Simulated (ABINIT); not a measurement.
# NbRu (C2/m) in ABINIT: further runs

Aim: see how the results for NbRu move with the level of theory and the settings. Levels: revPBE, PW91. Tasks: single point.

All numbers are computed with ABINIT 10.8.3 (patched build); they aren't measurements. Logs are shortened: lines on timing, memory, paths and dates and some standing lists are left out, and cuts for length are marked. The log counts tension as positive stress, the text compression.

### 1 Starting point

The structure is monoclinic, space group C2/m (No. 12). Conventional cell: a = 4.658 Å, b = 3.274 Å, c = 4.237 Å, α = 90.00°, β = 90.20°, γ = 90.00°. Ru (site symmetry 2/m) is surrounded by 4 Nb at 2.68 Å and 4 Ru at 2.85 Å. Nb (site symmetry 2/m) is surrounded by 4 Ru at 2.68 Å and 4 Nb at 2.85 Å.

The cell comes from a database or a generator and needn't be the stable form of this composition.

### 2 Single point, revPBE

The input, run.abi:

```
# Pseudopotentials
pp_dirpath "./"
pseudos "Ru.GGA_PBE-JTH.xml, Nb.GGA_PBE-JTH.xml"

# Structure
acell 2.8467715676 2.8467715676 4.2371117851 Angstrom
rprim
     0.8180962879    -0.5750812670     0.0000000000
     0.8180962879     0.5750812670     0.0000000000
    -0.0034189726     0.0000000000     0.9999941553
ntypat 2
znucl 44 41
natom 2
typat 1 2
xred
     0.5000000000     0.5000000000     0.5000000000
     0.0000000000     0.0000000000     0.0000000000
chkprim 0
chksymtnons 0
tolsym 1.0e-6

# Plane-wave basis
ecut 19.0
pawecutdg 38.0
pawxcdev 0

# k points
kptopt 1
ngkpt 10 10 6
nshiftk 1
shiftk 0.0 0.0 0.0

# Exchange and correlation
ixc 14

# Bands and occupations
nband 19
occopt 3
tsmear 0.05 eV

# SCF cycle
nstep 100
tolvrs 1.0e-9

# Output
iomode 3
prtwf 0
prtden 0
prteig 0
prtebands 0
```

Potentials or basis: JTH PAW PBE v2.0.

The run is started by

```bash
abinit run.abi > log 2>&1
```

run.abo:

```text
.Version 10.8.3 of ABINIT
 Symmetries : space group C2/m (# 12); Bravais mC (1-face-center monocl.)
================================================================================
 Values of the parameters that define the memory need of the present run
     intxc =       0    ionmov =       0      iscf =      17    lmnmax =      18
     lnmax =       6     mgfft =      32  mpssoang =       3    mqgrid =    3001
     natom =       2  nloc_mem =       2    nspden =       1   nspinor =       1
    nsppol =       1      nsym =       4    n1xccc =       1    ntypat =       2
    occopt =       3   xclevel =       2
       mpw =         878          nfft =       18432          nkpt =         172
 PAW method is used; the additional fine FFT grid is defined by:
   mgfftf=        48    nfftf =     43200
================================================================================
================================================================================

--------------------------------------------------------------------------------
------------- Echo of variables that govern the present computation ------------
--------------------------------------------------------------------------------
 -outvars: echo values of preprocessed input variables --------
            acell      5.3796186058E+00  5.3796186058E+00  8.0069808387E+00 Bohr
              amu      1.01070000E+02  9.29063800E+01
          chkprim           0
      chksymtnons           0
             ecut      1.90000000E+01 Hartree
                       outvar_i_n : Printing only first  50 k-points.
              ixc          14
                       outvar_i_n : Printing only first  50 k-points.
         kptrlatt       10    0    0      0   10    0      0    0    6
          kptrlen      4.80418850E+01
            natom           2
            nband          19
            ngfft          24      24      32
          ngfftdg          30      30      48
             nkpt         172
            nstep         100
             nsym           4
           ntypat           2
                       prtocc : prtvol=0, do not print more k-points.
           occopt           3
        pawecutdg      3.80000000E+01 Hartree
         pawxcdev           0
           prtden           0
        prtebands           0
           prteig           0
            prtwf           0
            rprim      8.1809628790E-01 -5.7508126700E-01  0.0000000000E+00
                       8.1809628790E-01  5.7508126700E-01  0.0000000000E+00
                      -3.4189726000E-03  0.0000000000E+00  9.9999415530E-01
          spgroup          12
           tolsym      1.00000000E-06
           tolvrs      1.00000000E-09
           tsmear      1.83746611E-03 Hartree
            typat      1  2
           useylm           1
                       outvars : Printing only first  50 k-points.
[... 136 lines left out ...]
 rms dE/dt=  0.0000E+00; max dE/dt=  0.0000E+00; dE/dt below (all hartree)
    1       0.000000000000      0.000000000000      0.000000000000
    2       0.000000000000      0.000000000000      0.000000000000

 cartesian coordinates (angstrom) at end:
    1      2.32168996740463    -0.00000000000000     2.11854351022637
    2      0.00000000000000     0.00000000000000     0.00000000000000

 cartesian forces (hartree/bohr) at end:
    1     -0.00000000000000    -0.00000000000000    -0.00000000000000
    2     -0.00000000000000    -0.00000000000000    -0.00000000000000
 frms,max,avg= 0.0000000E+00 0.0000000E+00   0.000E+00  0.000E+00  0.000E+00 h/b

 cartesian forces (eV/Angstrom) at end:
    1     -0.00000000000000    -0.00000000000000    -0.00000000000000
    2     -0.00000000000000    -0.00000000000000    -0.00000000000000
 frms,max,avg= 0.0000000E+00 0.0000000E+00   0.000E+00  0.000E+00  0.000E+00 e/A
 length scales=  5.379618605785  5.379618605785  8.006980838695 bohr
              =  2.846771567600  2.846771567600  4.237111785100 angstroms
 Fermi (or HOMO) energy (hartree) =   0.51673   Average Vxc (hartree)=  -0.46449
 Eigenvalues (hartree) for nkpt= 172  k points:
 kpt#   1, nband= 19, wtk=  0.00167, kpt=  0.0000  0.0000  0.0000 (reduced coord)
  -2.15413   -1.50678   -1.05450   -1.04829   -1.04097   -0.62872   -0.60880   -0.60220
   0.26007    0.32728    0.38791    0.42546    0.45794    0.49450    0.50867    0.54313
   0.61286    0.61953    0.62743
      occupation numbers for kpt#   1
   2.00000    2.00000    2.00000    2.00000    2.00000    2.00000    2.00000    2.00000
   2.00000    2.00000    2.00000    2.00000    2.00000    1.99999    1.97553    0.00000
   0.00000    0.00000    0.00000
 prteigrs : prtvol=0 or 1, do not print more k-points.

--- !EnergyTerms
iteration_state     : {dtset: 1, }
comment             : Components of total free energy in Hartree
kinetic             :  2.47034552119566E+01
hartree             :  2.48528066105426E+01
xc                  : -1.05007830542925E+01
Ewald energy        : -1.27650058236319E+02
psp_core            :  6.36007896329465E+00
local_psp           : -9.20275204847015E+01
PAW spherical_terms :  2.11923766891232E+01
internal            : -1.53069644300396E+02
'-kT*entropy'       : -6.96448048731810E-04
total_energy        : -1.53070340748444E+02
total_energy_eV     : -4.16525616490984E+03
...

--- !EnergyTermsDC
iteration_state     : {dtset: 1, }
comment             : '"Double-counting" decomposition of free energy'
band_energy         : -1.19427278827102E+01
Ewald energy        : -1.27650058236319E+02
psp_core            :  6.36007896329465E+00
xc_dc               : -2.25049019531896E+01
PAW spherical_terms :  2.66798371295024E+00
internal            : -1.53069625395974E+02
'-kT*entropy'       : -6.96448048731810E-04
total_energy_dc     : -1.53070321844022E+02
total_energy_dc_eV  : -4.16525565049431E+03
...

--- !EnergyTermsWithPAWCore
iteration_state     : {dtset: 1, }
comment             : 'Components of total free energy, including PAW core contributions'
Total energy        : -8.35145341194997E+03
Total energy DC     : -8.35145339304555E+03
Total energy (eV)   : -2.27254624507887E+05
Total energy DC (eV): -2.27254623993471E+05
...

 Cartesian components of stress tensor (hartree/bohr^3)
  sigma(1 1)=  3.72374893E-05  sigma(3 2)=  0.00000000E+00
  sigma(2 2)= -2.09463961E-06  sigma(3 1)= -7.38355240E-06
  sigma(3 3)=  4.88275053E-06  sigma(2 1)=  0.00000000E+00

-Cartesian components of stress tensor (GPa)         [Pressure= -3.9253E-01 GPa]
- sigma(1 1)=  1.09556476E+00  sigma(3 2)=  0.00000000E+00
- sigma(2 2)= -6.16264249E-02  sigma(3 1)= -2.17231611E-01
- sigma(3 3)=  1.43655480E-01  sigma(2 1)=  0.00000000E+00

== END DATASET(S) ==============================================================
================================================================================

 -outvars: echo values of variables after computation  --------
            acell      5.3796186058E+00  5.3796186058E+00  8.0069808387E+00 Bohr
           etotal     -1.5307032184E+02
            fcart     -0.0000000000E+00 -0.0000000000E+00 -0.0000000000E+00
                      -0.0000000000E+00 -0.0000000000E+00 -0.0000000000E+00
            rprim      8.1809628790E-01 -5.7508126700E-01  0.0000000000E+00
                       8.1809628790E-01  5.7508126700E-01  0.0000000000E+00
                      -3.4189726000E-03  0.0000000000E+00  9.9999415530E-01
           strten      3.7237489341E-05 -2.0946396069E-06  4.8827505266E-06
                       0.0000000000E+00 -7.3835523951E-06  0.0000000000E+00
           xangst      2.3216899674E+00 -2.6622251194E-17  2.1185435102E+00
                       0.0000000000E+00  0.0000000000E+00  0.0000000000E+00
             xred      5.0000000000E-01  5.0000000000E-01  5.0000000000E-01
                       0.0000000000E+00  0.0000000000E+00  0.0000000000E+00
 Calculation completed.
```

Wall time 79 s (1 thread of Arm Neoverse V2, shared host); peak memory 0.17 GiB.

What came out:

| Quantity | Value |
| --- | --- |
| Free energy | -4165.2557 eV |
| Pressure | -0.4 GPa |
| Band gap on the k mesh | none (metal or under the smearing width) |
| Valence electrons inside the program's atomic spheres | Ru 13.69; Nb 10.16 |

Stress tensor (GPa, compression positive):
```
-1.10  0.00  0.22
 0.00  0.06  0.00
 0.22  0.00 -0.14
```

Caveat: the PAW data sets were made with another functional, which shifts forces and pressure a little.

### 3 Single point, PW91

Changes to run.abi since step 2:

```diff
@@ -33,3 +33,3 @@
 # Exchange and correlation
-ixc 14
+ixc -109134
```

Potentials or basis: JTH PAW PBE v2.0.

The run is started by

```bash
abinit run.abi > log 2>&1
```

It took 84 s on 1 thread of Arm Neoverse V2, shared host; peak memory 0.17 GiB.

The run converged. Its results:

| Quantity | Value |
| --- | --- |
| Free energy | -4173.5478 eV |
| Pressure | -2.6 GPa |
| Band gap on the k mesh | none (metal or under the smearing width) |
| Valence electrons inside the program's atomic spheres | Ru 13.70; Nb 10.17 |

Stress tensor (GPa, compression positive):
```
-3.08  0.00  0.21
 0.00 -1.99  0.00
 0.21  0.00 -2.60
```

Levels at points of the mesh, in eV from the Fermi level:
```
           k point  band 13  band 14  band 15  band 16  band 17  band 18
(0.00, 0.00, 0.00)    -1.61    -0.62    -0.22     0.71     2.66     2.78
(0.50, 0.00, 0.00)    -2.03    -1.45    -0.66     0.14     2.24     3.42
(0.50, 0.50, 0.00)     1.10     1.20     1.58     2.51     3.52     4.33
(0.00, 0.00, 0.50)    -1.48    -0.92    -0.68    -0.36    -0.19     1.86
(0.50, 0.00, 0.50)    -0.15     0.54     1.25     1.92     2.19     3.02
(0.50, 0.50, 0.50)    -1.94    -1.05    -0.04     1.25     1.57     5.29
```

Caveat: the PAW data sets were made with another functional, which shifts forces and pressure a little.
